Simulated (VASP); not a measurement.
Input of a VASP 6.6.1 run:

File INCAR:

```
SYSTEM = Eu2O3
ALGO = Normal ; EDIFF = 1E-6
EDIFFG = -0.005 ; ENCUT = 580
GGA = PE ; IBRION = 2
ISIF = 3 ; ISMEAR = -1
ISPIN = 2 ; LASPH = .True.
LCHARG = .False. ; LMAXMIX = 6
LORBIT = 11 ; LREAL = .False.
LWAVE = .False. ; MAGMOM = 7 7 0 0 0
NELM = 150 ; NSW = 60
PREC = Accurate ; SIGMA = 0.05
```

File KPOINTS:

```
k-points
0
Gamma
  6 6 4
  0 0 0
```

Contents of POSCAR:

```
Eu2O3
1.0
    3.7882997899      0.0000000000      0.0000000000
   -1.8941498949      3.2807638552      0.0000000000
    0.0000000000      0.0000000000      5.8208371100
Eu O
2 3
Direct
    0.3333333333      0.6666666667      0.2424440900
    0.6666666667      0.3333333333      0.7575559100
    0.3333333333      0.6666666667      0.6511035700
    0.6666666667      0.3333333333      0.3488964300
    0.0000000000      0.0000000000      0.0000000000
```

Potentials or basis: VASP PAW PBE potentials, release 64 (Eu, O).

Launch:

```sh
$ cat potpaw_PBE.64/Eu/POTCAR potpaw_PBE.64/O/POTCAR > POTCAR
$ mpirun -np 1 vasp_std > vasp.out
```

**Question.** What does it give for the relaxed cell?

**Answer.** a = 3.781 Å, b = 3.781 Å, c = 5.953 Å, α = 90.00°, β = 90.00°, γ = 120.00°.

**Question.** What does it give for the space group after relaxing (to 0.05 Å)?

**Answer.** P-3m1 (No. 164).

Final structure:
```yaml
crystal:
  lattice:
    - [3.78064, 0.00000, 0.00000]
    - [-1.89032, 3.27413, 0.00000]
    - [0.00000, 0.00000, 5.95273]
  atoms:
    - { symbol: Eu, position: [0.33333, 0.66667, 0.24517] }
    - { symbol: Eu, position: [0.66667, 0.33333, 0.75483] }
    - { symbol: O, position: [0.33333, 0.66667, 0.64778] }
    - { symbol: O, position: [0.66667, 0.33333, 0.35222] }
    - { symbol: O, position: [0.00000, 0.00000, 0.00000] }
```

 The state reached can hang on the start; a lower one may exist.

The PBE cell relaxation behind this (5 atoms in its input) took 27 min on one MPI rank of Intel Xeon Platinum 8559C (Emerald Rapids). The host was shared, so the time is rough.
